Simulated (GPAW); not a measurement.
Si, 2 atoms in the cell. It takes space group Fd-3m (No. 227, cubic). The conventional cell has a = 5.444 Å, b = 5.444 Å, c = 5.444 Å, α = 90.00°, β = 90.00°, γ = 90.00°. Around Si (site symmetry -43m) lie 4 Si at 2.36 Å. 

- Program: GPAW 26.7.0
- Task: relaxation of cell and atoms
- Functional: PBEsol
- Dispersion: D3(BJ)
- Potentials or basis: PAW data sets generated in the run's folder for this functional
- Cutoff: 600 eV
- Basis: pw
- k mesh: 8 × 8 × 8
- Occupations: fermi-dirac, width 0.05 eV
- Spin: no spin polarisation
- Maxiter: 150
- Optimizer: BFGS
- Fmax: 0.02 eV/Å
- Max steps: 60
- Convergence: density=1e-05 forces=0.0001

Potentials or basis: PAW data sets generated in the run's folder for this functional, pw.

The run is started by

```console
$ gpaw-setup -f PBEsol Si
$ OMP_NUM_THREADS=1 python run.py
```

Hardware: 1 thread of Arm Neoverse V2, on a shared host.

Problem. How long does it take, and how much memory?

Solution. Run time: 19 s on 1 thread of Arm Neoverse V2 (shared host), peak memory 0.17 GiB. Counts: scf iterations 25, plane waves 1365, bands 11, k points 29, ion steps 3.
